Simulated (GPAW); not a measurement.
The system is NbRu.

```
Ru Nb
1.0
     3.18400    0.00000    0.00000
     0.00000    3.18400    0.00000
     0.00000    0.00000    3.18400
Ru Nb
1 1
Direct
  0.50000 0.50000 0.50000
  0.00000 0.00000 0.00000
```

| Quantity | Value |
| --- | --- |
| Program | GPAW 26.7.0 |
| Task | relaxation of cell and atoms |
| Functional | PBEsol |
| Potentials or basis | PAW data sets generated in the run's folder for this functional |
| Cutoff | 600 eV |
| Basis | pw |
| k mesh | 8 × 8 × 8 |
| Occupations | fermi-dirac, width 0.05 eV |
| Spin | no spin polarisation |

At the start: pressure -10.2 GPa; volume 16.14 Å³/atom.

Question: Where does the relaxation end?

Answer: Over 4 steps the energy falls by 23.2 meV/atom and the volume is 15.43 Å³/atom (-4.4 %); space group Pm-3m (No. 221, to 0.05 Å).

The path:
| step | energy change (eV) | largest force (eV/Å) | pressure (GPa) | volume (Å³) |
| --- | --- | --- | --- | --- |
| 1 | 0.0000 | 0.0000 | -10.24 | 32.28 |
| 2 | -0.0344 | 0.0000 | -5.44 | 31.57 |
| 3 | -0.0463 | 0.0000 | 0.30 | 30.83 |
| 4 | -0.0463 | 0.0000 | -0.01 | 30.86 |

Final structure:
```cif
data_structure
_symmetry_space_group_name_H-M 'P 1'
_symmetry_Int_Tables_number 1
_cell_length_a 3.1368
_cell_length_b 3.1368
_cell_length_c 3.1368
_cell_angle_alpha 90.000
_cell_angle_beta 90.000
_cell_angle_gamma 90.000
_cell_volume 30.86
loop_
_atom_site_label
_atom_site_type_symbol
_atom_site_fract_x
_atom_site_fract_y
_atom_site_fract_z
_atom_site_occupancy
Ru1 Ru 0.50000 0.50000 0.50000 1
Nb1 Nb 0.00000 0.00000 0.00000 1
```

Caveat: the real-space grid changes only in steps as the cell moves.

Timing: the PBEsol cell relaxation behind this (2 atoms in its input) took 82 s of wall time on one thread of Intel Xeon Platinum 8259CL (Skylake/Cascade Lake). The host was shared with other jobs.
